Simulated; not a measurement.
## Hf₂S: a faulty run and its cure

The input below was meant for crystalline Hf₂S, with r2SCAN, plane waves and PAW.

```yaml
crystal:
  lattice:
    - [3.3742737662, 0.0, 0.0]
    - [-1.6871368831, 2.9222068008, 0.0]
    - [0.0, 0.0, 11.71740703]
  atoms:
    - { symbol: Hf, position: [0.0, 0.0, 0.25] }
    - { symbol: Hf, position: [0.3333333333, 0.6666666667, 0.39981164] }
    - { symbol: Hf, position: [0.6666666667, 0.3333333333, 0.60018836] }
    - { symbol: Hf, position: [0.3333333333, 0.6666666667, 0.10018836] }
    - { symbol: S, position: [0.0, 0.0, 0.75] }
    - { symbol: S, position: [0.6666666667, 0.3333333333, 0.89981164] }
basis:
  ecutwfc: 500
kpoints:
  mp_grid: { grid: [12, 12, 4] }
hamiltonian:
  xc: r2scan
scf:
  occupations: { method: gaussian, width: 0.1 }
  max_iter: 88
output:
  forces: true
  stress: true
  eigenvalues: true
```

Command:

```bash
dft run input.yaml --threads 1 --pin off --max-ram 2560MiB --backend cpu --events-out ev --progress --plain --runs-dir out
```

From the log (HF is the Harris–Foulkes energy, dr2 the density residual in eV):

```text
Pseudopotential: Hf, paw, valence charge 26, recommended cutoff 500 eV (meta_gga)
Pseudopotential: S, paw, valence charge 6, recommended cutoff 500 eV (meta_gga)
Crystal: 6 atoms, lattice volume = 115.537 Å³
Basis set: ecut = 500 eV, 2923 PW (Γ), exchange–correlation on 100×100×360 points (64 copies of the dense FFT grid, shifted against one another)
Bands: 70, of which v1, the nominal top of the filled ones, is band 58 counted from 1 (57 counted from 0)
Symmetry: 6 space group operations
Space group: P3m1 (ITA 156), of the structure as read, at distance tolerance 4.9e-5 Å
k-points: 69 of 576 (time reversal used)
PAW frozen core: Hf, regenerated for the run's functional (the file was generated under x = pbe(κ = 0.804, μ = 0.2195), c = pbe(β = 0.0667))
PAW frozen core: S, regenerated for the run's functional (the file was generated under x = pbe(κ = 0.804, μ = 0.2195), c = pbe(β = 0.0667))
Initial density: superposition of atomic densities, corrected by the library's trained network
SCF iter   1: HF=-64741.634495 eV  Δρ=1.31e-2  dr2=2.07e0  dr2_τ=1.20e-1
SCF iter   2: HF=-64741.814943 eV  Δρ=7.54e-3  dr2=2.58e-1  dr2_τ=2.15e-2
SCF iter   3: HF=-64741.807954 eV  Δρ=4.46e-3  dr2=5.62e-2  dr2_τ=7.20e-4
SCF iter   4: HF=-64741.809057 eV  Δρ=1.58e-3  dr2=1.51e-2  dr2_τ=6.54e-4
   ...
SCF iter  10: HF=-64741.806680 eV  Δρ=1.82e-5  dr2=1.31e-6  dr2_τ=8.44e-8
SCF iter  11: HF=-64741.806680 eV  Δρ=1.04e-5  dr2=4.44e-7  dr2_τ=1.73e-8
SCF iter  12: F=-64741.806680 eV  HF=-64741.806680 eV  Δρ=4.84e-6  dr2=7.77e-8  dr2_τ=1.16e-9
SCF 1 converged in 12 iterations: F = -64741.806680 eV  dr2 = 7.77e-8
SCF converged after 12 iterations
Free energy (F): -64741.806680 eV
E sigma→0 (E₀):  -64741.792126 eV
Entropy (-TS):   -0.029108 eV (-4.851 meV/atom)
Fermi energy:    17.354124 eV
--- Forces (eV/Å), atoms counted from 1 ---
  atom   1  Hf    -0.00000000     0.00000000     0.75686663
  atom   2  Hf    -0.00000000     0.00000000     3.11319671
  atom   3  Hf    -0.00000000    -0.00000000     1.81514385
  atom   4  Hf     0.00000000    -0.00000000    -7.09617147
  atom   5  S      0.00000000     0.00000000    -3.20416068
  atom   6  S     -0.00000000    -0.00000000     4.61589004
--- Stress (GPa, compression-positive) ---
        8.901675       0.000000      -0.000000
       -0.000000       8.901675      -0.000000
       -0.000000      -0.000000      14.250974
  P = ⅓ Tr σ = 10.6848 GPa (106.848 kbar)
```

Task: The run finished without an error. What is wrong all the same?

Result: The fault is two atoms' positions swapped. Two unlike atoms sit on each other's sites. The cure is the atoms on their own sites.

Mended input, as a difference (which also takes the iteration limit of the reference run):

```diff
 crystal:
   atoms:
-    - { symbol: Hf, position: [0.0, 0.0, 0.25] }
+    - { symbol: Hf, position: [0.66666667, 0.33333333, 0.89981164] }
-    - { symbol: S, position: [0.6666666667, 0.3333333333, 0.89981164] }
+    - { symbol: S, position: [0.0, 0.0, 0.25] }
 scf:
-  max_iter: 88
```

Result of the mended run: a pressure of 0.89 GPa, a largest force of 0.015 eV/Å, no gap. The faulty run's energy lay 1.52 eV per atom higher.

The mended run took 33 s on 1 thread of Intel(R) Xeon(R) 6975P-C (Granite Rapids), with other jobs on the host, peak memory 0.9 GiB.